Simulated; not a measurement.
**SnSeS: band structure with r2SCAN**

The system is SnSeS.

```
Sn Se S
1.0
     3.76020    0.00000    0.00000
    -1.88010    3.25643    0.00000
     0.00000    0.00000    6.36403
Sn Se S
1 1 1
Cartesian
  0.0000 2.1710 0.0487
  0.0000 0.0000 4.8221
  1.8801 1.0855 1.4933
```

The cell comes from a database or a generator and needn't be the stable form of this composition.

```
Program             : unnamed code
Task                : band structure
Functional          : r2SCAN
Potentials or basis : all-electron LAPW, scalar-relativistic
Cutoff              : 236 eV (chosen from the basis error)
Basis error allowed : 0.002 eV/atom
k mesh              : 8 × 8 × 4
Occupations         : fermi-dirac, width 0.05 eV
Spin                : no spin polarisation
```

```yaml
Pressure: -0.1 GPa
Largest_force: 0.017 eV/Å
Band_gap_on_the_k_mesh: 1.29 eV, indirect (least direct gap 1.75 eV)
Band_gap_along_the_path: 1.29 eV, indirect (least direct gap 1.82 eV)
```

Forces in eV/Å, atoms in the order of the input:
```
Sn   0.000  0.000 -0.009
Se   0.000  0.000  0.017
S    0.000  0.000 -0.008
```

Stress tensor (GPa, compression positive):
```
-0.08  0.00  0.00
 0.00 -0.08  0.00
 0.00  0.00  0.00
```

Levels at the corners of the path, in eV from the valence-band top:
| point | band 27 | band 28 | band 29 | band 30 | band 31 | band 32 | band 33 | band 34 |
| --- | --- | --- | --- | --- | --- | --- | --- | --- |
| Γ | -0.97 | -0.32 | -0.04 | -0.04 | 1.79 | 3.84 | 5.34 | 5.34 |
| M | -2.65 | -2.60 | -0.94 | -0.33 | 1.50 | 4.61 | 6.25 | 6.31 |
| K | -3.56 | -3.32 | -1.33 | -1.17 | 2.08 | 6.90 | 7.03 | 7.46 |
| Γ | -0.97 | -0.32 | -0.04 | -0.04 | 1.79 | 3.84 | 5.34 | 5.34 |
| A | -0.98 | -0.98 | 0.00 | 0.00 | 2.76 | 3.87 | 5.18 | 5.18 |
| L | -2.52 | -2.03 | -0.74 | -0.53 | 1.29 | 4.90 | 5.66 | 6.51 |
| H | -3.89 | -3.54 | -0.63 | -0.47 | 2.78 | 5.55 | 5.60 | 7.12 |
| A | -0.98 | -0.98 | 0.00 | 0.00 | 2.76 | 3.87 | 5.18 | 5.18 |

Wall time 30 s on 2 threads of Arm Neoverse V1, with other jobs on the host, peak memory 0.45 GiB.

Caveat: spin-orbit coupling is left out, which moves the levels of the heavy elements.
